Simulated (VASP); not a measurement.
Crystal: SnPbS2.

```xyz
8
Lattice="4.0999 0.0000 0.0000 0.0000 4.4254 0.0000 0.0000 0.0000 11.7017" Properties=species:S:1:pos:R:3 pbc="T T T"
Sn    2.0500    1.6380    4.3644
Sn    2.0500    2.7874   10.2152
Pb    0.0000    0.6193    7.2260
Pb    0.0000    3.8061    1.3752
S     0.0000    1.0709   10.0101
S     0.0000    3.3545    4.1592
S     2.0500    1.2671    1.8030
S     2.0500    3.1582    7.6539
```

The cell comes from a database or a generator and needn't be the stable form of this composition.

* Program: VASP 6.6.1
* Task: relaxation of cell and atoms
* Functional: PBEsol
* Potentials or basis: VASP PAW PBE potentials, release 64 (Sn_d, Pb_d, S)
* Cutoff: 600 eV
* k mesh: 8 × 6 × 4
* Occupations: gaussian, width 0.03 eV
* Spin: no spin polarisation

At the start: pressure -2.9 GPa; volume 26.54 Å³/atom.

Q: Where does the relaxation end?

A: Over 17 steps the energy falls by 20.7 meV/atom and the volume is 24.34 Å³/atom (-8.3 %); space group Pmc2_1 (No. 26, to 0.05 Å).

The path:
| step | energy change (eV) | largest force (eV/Å) | pressure (GPa) | volume (Å³) |
| --- | --- | --- | --- | --- |
| 1 | 0.0000 | 0.1548 | -2.85 | 212.31 |
| 2 | -0.0882 | 0.4381 | 1.04 | 198.13 |
| 3 | -0.1009 | 0.2838 | -0.07 | 201.67 |
| 4 | -0.1191 | 0.1931 | -0.05 | 200.26 |
| 5 | -0.1450 | 0.1375 | 0.14 | 196.05 |
| 6 | -0.1562 | 0.1047 | -0.15 | 196.05 |
| 7 | -0.1567 | 0.1060 | -0.23 | 196.05 |
| 8 | -0.1628 | 0.0554 | 0.13 | 194.46 |
| 9 | -0.1630 | 0.0519 | 0.23 | 194.05 |
| 10 | -0.1637 | 0.0558 | -0.18 | 195.03 |
| 11 | -0.1645 | 0.0297 | -0.01 | 194.61 |
| 12 | -0.1648 | 0.0252 | 0.00 | 194.61 |
| 13 | -0.1653 | 0.0215 | 0.03 | 194.60 |
| 14 | -0.1655 | 0.0142 | -0.06 | 194.90 |
| 15 | -0.1655 | 0.0136 | -0.06 | 194.87 |
| 16 | -0.1656 | 0.0106 | -0.02 | 194.74 |
| 17 | -0.1656 | 0.0100 | 0.00 | 194.70 |

Final structure:
```
CELL_PARAMETERS angstrom
4.06672 0.00000 0.00000
0.00000 4.22048 0.00000
0.00000 0.00000 11.34383
ATOMIC_POSITIONS crystal
Sn 0.50000 0.36446 0.37477
Sn 0.50000 0.63554 0.87477
Pb 0.00000 0.15024 0.61464
Pb 0.00000 0.84976 0.11464
S 0.00000 0.22490 0.86019
S 0.00000 0.77510 0.36019
S 0.50000 0.29998 0.15040
S 0.50000 0.70002 0.65040
```

Caveat: the PAW data sets were made with another functional, which shifts forces and pressure a little; this functional lacks dispersion, which binds the layers, so the pressure and a relaxed spacing across them are unreliable.

Cost: the PBEsol cell relaxation behind this (8 atoms in its input) took 45 min on 4 MPI ranks of AMD EPYC 7R13 (Zen 3). The command was `mpirun -np 4 vasp_std > vasp.out`. The host was shared, so the time is rough.
